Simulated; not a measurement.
Runs of the program on SrB6. Symmetry: Pm-3m, No. 221, cubic system. Conventional cell: a = 4.190 Å, b = 4.190 Å, c = 4.190 Å, α = 90.00°, β = 90.00°, γ = 90.00°. Around Sr (site symmetry m-3m) lie 24 B at 3.09 Å. B (site symmetry 4mm) has 5 B at 1.73 to 1.74 Å as nearest neighbours.

```tsv
cell	target pressure (GPa)	gap on the mesh (eV)	pressure (GPa)
relaxed to 20 GPa	20	(a)	20.0
relaxed to 2 GPa	2	0.11	2.0
relaxed to 10 GPa	10	0.11	10.0
relaxed to 30 GPa	30	0.01	30.0
relaxed	0	0.10	0.0
```

Alike in all rows: task relaxation of cell and atoms; level PBEsol; potentials or basis built-in PAW; no spin polarisation; k mesh 6 × 6 × 6; cutoff (eV) 420; smearing fermi-dirac 0.05 eV.

Q: Fill in the values left out.

A: (a) 0.09.

Caveats: the plane-wave basis is chosen anew once the cell has moved, so the energies of steps on either side of that aren't comparable; the PAW data sets come from PBE, with cores solved anew for the run's functional, which leaves a small shift of forces and pressure.

A k mesh can miss the band edges, and the runs leave out spin-orbit coupling on Sr.

Run times: 5 timed runs behind this (PBEsol cell relaxation; inputs of 7 atoms) took 1.9 to 2.9 s of wall time each (median 2.8 s), on 4 threads of Intel Xeon 6975P-C (Granite Rapids). The hosts were shared with other jobs. The program was a development build.
